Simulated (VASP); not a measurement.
A run of VASP 6.6.1 is set up as follows.

INCAR

```
ALGO = Fast
EDIFF = 1E-8
ENCUT = 520
GGA = PE
ISIF = 2
ISMEAR = 0
LASPH = True
LCHARG = False
LEFG = True
LREAL = False
LWAVE = False
NELM = 60
PREC = Accurate
SIGMA = 0.02
```

KPOINTS

```
k-points
0
Gamma
  10 10 10
```

Contents of POSCAR:

```
BAs
1.0
    0.1101138900      2.4164211600      2.5149654300
    2.2863706500      0.0913426500      2.5337366700
    2.2675759600      2.4163977200      0.1101373300
B As
1 1
Direct
    0.0160052000      0.9842812400      0.9812107100
    0.7339948000      0.7657187600      0.7687892900
```

Potentials or basis: VASP PAW PBE potentials, release 64 (B, As).

Launch:

```sh
$ cat potpaw_PBE.64/B/POTCAR potpaw_PBE.64/As/POTCAR > POTCAR
$ mpirun -np 1 vasp_std > vasp.out
```

Problem. Estimate the largest force.

Solution. 2.322 eV/Å.

Problem. Estimate the band gap on the k mesh.

Solution. None (metal or under the smearing width).

Stress tensor (GPa, compression positive):
```
 19.22  -9.26 -10.64
 -9.26  12.95   4.07
-10.64   4.07   2.53
```

Caveat: forces of over 1 eV/Å show positions far from the minimum, so gaps and moduli don't describe the material at rest.

Timing: the VASP run behind this (2 atoms in its input) took 92 s on one MPI rank of Intel Xeon Platinum 8488C (Sapphire Rapids). The host was shared with other jobs, which can slow a run.
